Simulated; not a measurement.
# Fe: equation of state with r2SCAN

**Measured values to compare with.**

From “Pressure Induced Densification and Compression in a Reprocessed Borosilicate Glass”, 2018, pmc:5793612, for a bulk crystal of Fe: bulk modulus 166.4 GPa.

Crystal: Fe.

```
Fe
1.0
    -1.44300    1.44300    1.44300
     1.44300   -1.44300    1.44300
     1.44300    1.44300   -1.44300
Fe
1
Direct
  0.00000 0.00000 0.00000
```

| Property | Result |
| --- | --- |
| Program | unnamed code |
| Task | equation of state |
| Functional | r2SCAN |
| Potentials or basis | all-electron LAPW, scalar-relativistic |
| Basis error allowed | 0.001 eV/atom |
| k mesh | 13 × 13 × 13 |
| Occupations | fermi-dirac, width 0.05 eV |
| Spin | collinear spin, ferromagnetic start |
| Starting moments | [3.0] μB |

The equilibrium volume is 11.77 Å³/atom and the bulk modulus is 201 GPa. The pressure derivative of the bulk modulus is 5.2.

Energy against volume, from the lowest point:
| volume (Å³/atom) | energy (meV/atom) |
| --- | --- |
| 11.298 | 13.17 |
| 11.538 | 3.11 |
| 11.778 | 0.00 |
| 12.019 | 3.13 |
| 12.259 | 11.58 |
| 12.499 | 24.77 |
| 12.740 | 42.28 |

All runs of the series together: 4.4 min on 2 threads of Intel(R) Xeon(R) Processor @ 2.50GHz (Skylake/Cascade Lake), on a shared host.

Against the measured bulk modulus of Fe, 166.4 GPa (quoted in “Pressure Induced Densification and Compression in a Reprocessed Borosilicate Glass”, 2018, pmc:5793612), the calculated 201 GPa is off by +20.7 %. The fit is for a static lattice scaled at fixed shape and fixed fractional positions.
